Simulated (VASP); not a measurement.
A run of VASP 6.6.1 is set up as follows.

INCAR

```
SYSTEM = Si
  ALGO = Normal
  EDIFF = 1E-5
  ENCUT = 350
  GGA = PS
  ISIF = 2
  ISMEAR = 0
  ISPIN = 2
  KPAR = 4
  LASPH = .TRUE.
  LCHARG = .FALSE.
  LORBIT = 11
  LREAL = Auto
  LWAVE = .FALSE.
  MAGMOM = 0 0 0 0 0 0 0 0 0 0 0 0.25 0.25 0.25 0 0 0 0 0 0.25 0 0 0
  NELECT = 91.0
  NELM = 120
  NUPDOWN = 1
  PREC = Accurate
  SIGMA = 0.03
```

File KPOINTS:

```
k-points
0
G
  2 3 3
  0 0 0
```

POSCAR

```
Si
1.0
    0.0000000000      8.1555000000      8.1555000000
    5.4370000000      0.0000000000      5.4370000000
    5.4370000000      5.4370000000      0.0000000000
Si
23
Direct
    0.0000000000      0.0000000000      0.5000000000
    0.0000000000      0.5000000000      0.0000000000
    0.0000000000      0.5000000000      0.5000000000
    0.3333330000      0.0000000000      0.0000000000
    0.3333330000      0.0000000000      0.5000000000
    0.3333330000      0.5000000000      0.0000000000
    0.3333330000      0.5000000000      0.5000000000
    0.6666670000      0.0000000000      0.0000000000
    0.6666670000      0.0000000000      0.5000000000
    0.6666670000      0.5000000000      0.0000000000
    0.6666670000      0.5000000000      0.5000000000
    0.0833333333      0.1250000000      0.1250000000
    0.0833333333      0.1250000000      0.6250000000
    0.0833333333      0.6250000000      0.1250000000
    0.0833333333      0.6250000000      0.6250000000
    0.4166663333      0.1250000000      0.1250000000
    0.4166663333      0.1250000000      0.6250000000
    0.4166663333      0.6250000000      0.1250000000
    0.4166663333      0.6250000000      0.6250000000
    0.7500003333      0.1250000000      0.1250000000
    0.7500003333      0.1250000000      0.6250000000
    0.7500003333      0.6250000000      0.1250000000
    0.7500003333      0.6250000000      0.6250000000
```

Potentials or basis: VASP PAW PBE potentials, release 64 (Si).

Launch:

```sh
$ cat potpaw_PBE.64/Si/POTCAR > POTCAR
$ mpirun -np 4 vasp_std > vasp.out
```

Question: Estimate the largest force.

Answer: 0.450 eV/Å.

Forces on the atoms (eV/Å):
```
Si   0.003  0.045 -0.240
Si   0.003 -0.240  0.045
Si   0.270 -0.008 -0.008
Si  -0.130 -0.050 -0.050
Si   0.112  0.156 -0.132
Si   0.112 -0.132  0.156
Si   0.021  0.004  0.004
Si  -0.214  0.280  0.280
Si  -0.171  0.204  0.164
Si  -0.171  0.164  0.204
Si   0.035 -0.012 -0.012
Si   0.130 -0.007 -0.007
Si  -0.051 -0.158  0.048
Si  -0.051  0.048 -0.158
Si  -0.038  0.016  0.016
Si   0.231 -0.085 -0.085
Si   0.000 -0.201  0.059
Si   0.000  0.059 -0.201
Si  -0.073  0.008  0.008
Si  -0.032 -0.005 -0.005
Si   0.015 -0.083  0.009
Si   0.015  0.009 -0.083
Si  -0.015 -0.013 -0.013
```

Caveat: the PAW data sets were made with another functional, which shifts forces and pressure a little; the cell was measured hot, at 618 K; the total moment is fixed, so each spin has its own Fermi level.

Run time: the PBEsol single point behind this (23 atoms in its input) needed 56 s of wall time on 4 MPI ranks of Intel Xeon 6975P-C (Granite Rapids). The host was shared, so the time is rough.
